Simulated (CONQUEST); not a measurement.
The system is PbSe (Clausthalite).

```
Pb Se
1.0
     4.32841    0.00000    0.00000
     0.00000    4.32841    0.00000
     0.00000    0.00000    6.12130
Pb Se
2 2
Direct
  0.00000 0.00000 0.00000
  0.50000 0.50000 0.50000
  0.00000 0.00000 0.50000
  0.50000 0.50000 0.00000
```

Base run:

```yaml
Program: CONQUEST 1.3
Functional: PBE
Potentials_or_basis: PseudoDojo NC PBE, SZP, grid cutoff 120 Ha
k_mesh: 6 × 6 × 5
Occupations: fermi-dirac, width 0.05 eV
Spin: no spin polarisation
```

Its results: pressure 3.5 GPa.

Question: After a change of settings the same cell gave: pressure 6.2 GPa. Which change was it?
A. potentials or basis from PseudoDojo NC PBE, SZP, grid cutoff 120 Ha to PseudoDojo NC PBE, DZP, grid cutoff 120 Ha
B. potentials or basis from PseudoDojo NC PBE, SZP, grid cutoff 120 Ha to PseudoDojo NC PBE, DZ, grid cutoff 120 Ha
C. potentials or basis from PseudoDojo NC PBE, SZP, grid cutoff 120 Ha to PseudoDojo NC PBE, SZ, grid cutoff 120 Ha

Answer: C.

Caveats: the atomic basis is small; the basis of atomic orbitals isn't converged, which shifts pressures, moduli and gaps; the run breaks the cell's symmetry a little; the box holds several primitive cells, so bands are folded and the points are those of the box's own zone (some runs).

Timing: 4 timed runs behind this (PBE single point) took 14 to 59 s of wall time each, on one thread of Intel Xeon 6975P-C (Granite Rapids). Launch command: `Conquest`. The hosts were shared with other jobs.
